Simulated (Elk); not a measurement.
Where the states of MnPt lie

```
Mn Pt
1.0
     2.83000    0.00000    0.00000
     0.00000    2.83000    0.00000
     0.00000    0.00000    3.66000
Mn Pt
1 1
Cartesian
  0.0000 0.0000 0.0000
  1.4150 1.4150 1.8300
```

Conventional cell: a = 2.830 Å, b = 2.830 Å, c = 3.660 Å, α = 90.00°, β = 90.00°, γ = 90.00°. Mn (atom 1) is surrounded by 8 Pt at 2.71 Å and 4 Mn at 2.83 Å. Pt (atom 2) has 8 Mn at 2.71 Å and 4 Pt at 2.83 Å as nearest neighbours.

The geometry is COD entry 1523307, unchecked; take it as a test cell.

Runs of this kind can end on a higher state of the open shell or of the magnetic order, so this needn't be the ground state of the method.

No spin–orbit coupling, which matters for the heavy atoms here.

These are results of DFT, PBE, all-electron APW+lo, Dirac cores, scalar-relativistic bands (Elk 11.2.3 with local patches), not measurements.

Sampling and basis: a Γ-centred 12×12×9 k mesh, Fermi–Dirac smearing of 0.0816 eV, R·Kmax = 8 on the mean sphere radius, lmax = 10, spin-polarised from start moments Mn1 up, ending with a cell moment of 4.19 μB; no run of a second program bears this one out, and levels, gaps and moments can depend on Elk's basis and start.

States per eV and cell, averaged over 0.6 eV, from -9.6 to 5.9 eV, with energies (bin centres) from the Fermi level; empty bins are left out. The partial columns, the largest 5 alone, are parts inside the muffin-tin spheres by angular momentum, or the part between the spheres (interstitial), summed over atoms of an element and both spins.

| E (eV) | spin-up | spin-down | Mn d | Pt d | interstitial | Pt s | Pt p |
| --- | --- | --- | --- | --- | --- | --- | --- |
| -9.4 | 0.01 | 0.00 | 0.00 | 0.00 | 0.00 | 0.00 | 0.00 |
| -8.8 | 0.05 | 0.02 | 0.00 | 0.00 | 0.04 | 0.02 | 0.00 |
| -8.2 | 0.09 | 0.06 | 0.00 | 0.00 | 0.08 | 0.05 | 0.00 |
| -7.6 | 0.13 | 0.10 | 0.00 | 0.01 | 0.12 | 0.07 | 0.01 |
| -7.1 | 0.20 | 0.16 | 0.01 | 0.03 | 0.18 | 0.10 | 0.01 |
| -6.5 | 0.38 | 0.21 | 0.03 | 0.11 | 0.25 | 0.13 | 0.02 |
| -5.9 | 0.91 | 0.39 | 0.12 | 0.46 | 0.46 | 0.15 | 0.03 |
| -5.3 | 1.47 | 0.84 | 0.29 | 1.11 | 0.68 | 0.11 | 0.04 |
| -4.8 | 1.47 | 1.37 | 0.36 | 1.56 | 0.72 | 0.06 | 0.05 |
| -4.2 | 1.31 | 1.43 | 0.37 | 1.59 | 0.62 | 0.04 | 0.05 |
| -3.6 | 1.71 | 1.25 | 0.61 | 1.59 | 0.59 | 0.04 | 0.06 |
| -3.0 | 1.91 | 1.21 | 0.88 | 1.51 | 0.56 | 0.04 | 0.08 |
| -2.4 | 1.89 | 1.55 | 1.16 | 1.62 | 0.50 | 0.04 | 0.07 |
| -1.9 | 2.04 | 0.95 | 1.28 | 1.22 | 0.37 | 0.02 | 0.06 |
| -1.3 | 1.97 | 0.59 | 1.30 | 0.87 | 0.28 | 0.02 | 0.06 |
| -0.7 | 1.83 | 0.58 | 1.16 | 0.84 | 0.28 | 0.01 | 0.07 |
| -0.1 | 1.06 | 0.59 | 0.75 | 0.55 | 0.23 | 0.01 | 0.06 |
| 0.5 | 0.31 | 1.08 | 0.81 | 0.23 | 0.25 | 0.01 | 0.05 |
| 1.0 | 0.26 | 1.44 | 0.96 | 0.37 | 0.26 | 0.02 | 0.04 |
| 1.6 | 0.29 | 2.00 | 1.47 | 0.39 | 0.30 | 0.03 | 0.05 |
| 2.2 | 0.30 | 1.88 | 1.51 | 0.31 | 0.24 | 0.03 | 0.04 |
| 2.8 | 0.27 | 1.10 | 0.91 | 0.20 | 0.16 | 0.02 | 0.04 |
| 3.3 | 0.25 | 0.40 | 0.30 | 0.10 | 0.14 | 0.02 | 0.05 |
| 3.9 | 0.22 | 0.44 | 0.29 | 0.09 | 0.15 | 0.02 | 0.06 |
| 4.5 | 0.21 | 0.35 | 0.19 | 0.08 | 0.15 | 0.03 | 0.06 |
| 5.1 | 0.23 | 0.28 | 0.14 | 0.07 | 0.15 | 0.04 | 0.06 |
| 5.7 | 0.23 | 0.23 | 0.11 | 0.07 | 0.14 | 0.05 | 0.05 |

Which of the resolved shells contributes most within 0.3 eV of the Fermi level?

Mn d, with 49 % of all states there; Pt d follows with 27 %.

Where is the centre of the filled Mn d states between -15 eV and the top of the filled states?

-2.26 eV from the Fermi level.

The Elk run behind this (2 atoms in its input) took 8.1 min (wall time) on one thread of AMD EPYC 7R32 (Zen 2). The command was `OMP_NUM_THREADS=1 elk`. The host was shared, so the time is rough.
